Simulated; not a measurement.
EuCoGe3:

```
Eu Ge Co
1.0
    -2.14432    2.14432    4.92927
     2.14432   -2.14432    4.92927
     2.14432    2.14432   -4.92927
Eu Ge Co
1 3 1
Cartesian
  -0.0290 -0.0129 9.8362
  2.1054 -0.0253 2.5120
  -0.0479 2.1629 2.4859
  -0.0094 -0.0157 4.2334
  0.0105 0.0000 6.4356
```

The cell is a database's computed one.

The cell isn't the ideal one: atoms moved at random, drawn with an rms of 0.05 Å.

A run of the program on this cell left the log below. Logs are shortened: lines on timing, memory, paths and dates and some standing lists are left out, and cuts for length are marked.

```text
Warning: RAYON_NUM_THREADS=2 ignored (pool sized by the plan → 2); use --threads N
Engine: dft, aarch64-unknown-linux-gnu
Pseudopotentials: kind: paw
Pseudopotential: Eu, paw, valence charge 17, recommended cutoff 420 eV (normal), Eu.paw
Pseudopotential: Ge, paw, valence charge 14, recommended cutoff 420 eV (normal), Ge.paw
Pseudopotential: Co, paw, valence charge 17, recommended cutoff 420 eV (normal), Co.paw
Functional definition: PBEsol
  exchange = pbesol_x
  correlation = pbesol_c
Crystal: 5 atoms, lattice volume = 90.661 Å³
Basis set: ecut = 420 eV, 1753 PW (Γ), exchange–correlation on 80×80×80 points (8 copies of the dense FFT grid, shifted against one another)
Bands: 51, of which v1, the nominal top of the filled ones, is band 38 counted from 1 (37 counted from 0)
Symmetry: 1 space group operations
Space group: P1 (ITA 1), of the structure as read, at distance tolerance 4.5e-5 Å
Magnetic group: BNS 1.1 (UNI 1), of the structure as read, at distance tolerance 4.5e-5 Å
k-points: 365 of 729 (time reversal used)
Non-local potential: Eu, projectors of the file, l = 0: 3, l = 1: 2, l = 2: 2, l = 3: 3
Non-local potential: Ge, projectors of the file, l = 0: 2, l = 1: 2, l = 2: 3, l = 3: 1
[... 45 lines left out ...]
Fermi energy:    13.267913 eV
--- Per-component energies (eV) ---
  E_band       = -538.007586
  E_kinetic    = 1151.409744
  E_local      = -11747.376639  (includes V_loc(G=0)·N_el)
  E_nonlocal   = 2179.672465
  E_hartree    = 5064.354795
  E_xc         = -564.744604
  E_vxc        = -609.040660  (∫ρ·V_xc dr)
  E_paw        = -13700.592405  (= ΣΔE_a)
  E_vpaw       = -1641.390204  (= ΣTr[D̂ρ^β])
  E_aug_tail   = 0.001126  (compensation charges beyond the density's cutoff)
  E_ewald      = -8907.031762
  E_core_change = 3.529059  (= ΣΔE_core)
  E_smearing   = -0.028622  (= −TS)
  E_closure    = 0.000000  (closes the sum)
  Σ components = -26520.806843   (vs F -26520.806843, Δ=0.00e0)
--- Forces (eV/Å), atoms counted from 1 ---
  atom   1  Eu     0.07621957    -0.00378747    -0.01532592
  atom   2  Ge     0.03555125     0.26852848    -0.34444474
  atom   3  Ge     0.46465736    -0.12748692    -0.17506756
  atom   4  Ge    -0.08498844     0.04630029    -0.43239000
  atom   5  Co    -0.49143333    -0.18355099     0.96722748
  max |Σ_I F_I| component: 6.41e-6 eV/Å
--- Stress (GPa, compression-positive) ---
       -3.235817      -0.014435       0.700139
       -0.014435      -3.532489       0.202604
        0.700139       0.202604      -1.463186
  P = ⅓ Tr σ = -2.7438 GPa (-27.438 kbar)
--- Band table (eV; the first three rows and the last of 730) ---
  k-point 0 ↑: bands = ["-80.9251", "-44.4011", "-44.3794", "-44.3596", "-27.7941", "-11.1311", "-11.1182", "-11.1015", "-11.0975", "-11.0653", "-11.0215", "-11.0097", "-11.0064", "-10.9801", "-10.9779", "-10.9754", "-10.9657", "-10.9395", "-10.9383", "-10.9277", "-6.5834", "-6.4984", "-6.4946", "1.2511", "6.2074", "7.2520", "9.4045", "9.4341", "9.5008", "11.0648", "11.7463", "11.9243", "12.3929", "12.3949", "12.6869", "12.7027", "12.9300", "12.9301", "12.9520", "13.0069", "13.0270", "14.0393", "14.0939", "14.1902", "14.9422", "16.4954", "17.7709", "18.0485", "18.0895", "18.3804", "18.8433"]
  k-point 1 ↑: bands = ["-80.9251", "-44.4012", "-44.3795", "-44.3596", "-27.7932", "-11.1283", "-11.1110", "-11.0996", "-11.0957", "-11.0688", "-11.0184", "-11.0112", "-11.0065", "-10.9887", "-10.9774", "-10.9748", "-10.9664", "-10.9420", "-10.9385", "-10.9296", "-6.5800", "-6.5140", "-6.5084", "1.4623", "6.2275", "6.6502", "8.9203", "9.8677", "9.9727", "11.3664", "11.6599", "11.8054", "12.2289", "12.3507", "12.5686", "12.7412", "12.9237", "12.9247", "12.9816", "13.0070", "13.0461", "13.2945", "13.5775", "15.2033", "15.2901", "16.7155", "17.0200", "18.0132", "18.2445", "18.8302", "18.8909"]
  k-point 2 ↑: bands = ["-80.9252", "-44.4012", "-44.3795", "-44.3596", "-27.7912", "-11.1221", "-11.0971", "-11.0922", "-11.0902", "-11.0775", "-11.0208", "-11.0130", "-11.0071", "-11.0001", "-10.9771", "-10.9725", "-10.9679", "-10.9474", "-10.9420", "-10.9312", "-6.5735", "-6.5500", "-6.5413", "2.0612", "5.7530", "6.1328", "8.5940", "10.1402", "10.1591", "11.1609", "11.3647", "11.8492", "11.8912", "12.2147", "12.5645", "12.8622", "12.9145", "12.9276", "12.9744", "12.9860", "13.0097", "13.0722", "14.2443", "15.1307", "15.9770", "16.5840", "17.3445", "17.9192", "18.1340", "18.6283", "19.3777"]
  k-point 364 ↓: bands = ["-81.0056", "-44.4811", "-44.4540", "-44.4421", "-24.8263", "-11.1195", "-11.1013", "-11.0910", "-11.0861", "-11.0803", "-11.0305", "-11.0231", "-11.0067", "-10.9982", "-10.9808", "-10.9735", "-10.9726", "-10.9530", "-10.9448", "-10.9348", "-4.4601", "-4.3998", "-4.3617", "2.6869", "5.0771", "5.9900", "8.9307", "9.8562", "10.4213", "10.7280", "11.5716", "11.7807", "11.9374", "12.3245", "12.8542", "14.7646", "15.0384", "16.3632", "16.6755", "17.0518", "17.2425", "17.4293", "17.5068", "17.5677", "17.6701", "17.8660", "18.0672", "18.4242", "18.8869", "19.2755", "19.7954"]
```

**Question.** What input gives this log?

**Answer.** Single point with PBEsol, collinear spin, ferromagnetic start. The files as run (others can give the same):

input.yaml
```yaml
crystal:
  lattice:
    - [-2.1443181821, 2.1443181821, 4.9292683347]
    - [2.1443181821, -2.1443181821, 4.9292683347]
    - [2.1443181821, 2.1443181821, -4.9292683347]
  atoms:
    - { symbol: Eu, position: [0.99474, 0.990986, -0.009747], spin: 7.0 }
    - { symbol: Ge, position: [0.248896, 0.745724, 0.485014] }
    - { symbol: Ge, position: [0.756481, 0.241001, 0.493163] }
    - { symbol: Ge, position: [0.425749, 0.427236, -0.005851] }
    - { symbol: Co, position: [0.652797, 0.655237, 0.002453], spin: 2.0 }
hamiltonian:
  xc: pbesol
  pseudopotentials: { kind: paw }
magnetization:
  spin_polarized: true
kpoints:
  mp_grid: { grid: [9, 9, 9] }
scf:
  occupations: { method: fermi_dirac, width: 0.05 }
output:
  forces: true
  stress: true
  eigenvalues: true
  write_density: true
  write_potential: true
  elf: true
  volumetric_format: npy
```

Potentials or basis: built-in PAW.
Command:
```sh
$ dft run input.yaml --threads 2 --pin off --max-ram 5632MiB --backend cpu --events-out ev --progress --plain --runs-dir out
```

Caveat: spin-orbit coupling is left out, which moves the levels of the heavy elements; without U or exact exchange the f levels are misplaced, which can close gaps and shift moments and volumes; the PAW data sets come from PBE, with cores solved anew for the run's functional, which leaves a small shift of forces and pressure.

Timing: the PBEsol single point behind this (5 atoms in its input) took 7.2 min on 2 threads of Arm Neoverse V2, with a peak memory of 2.1 GiB. The host was shared, so the time is rough. The program was a development build.
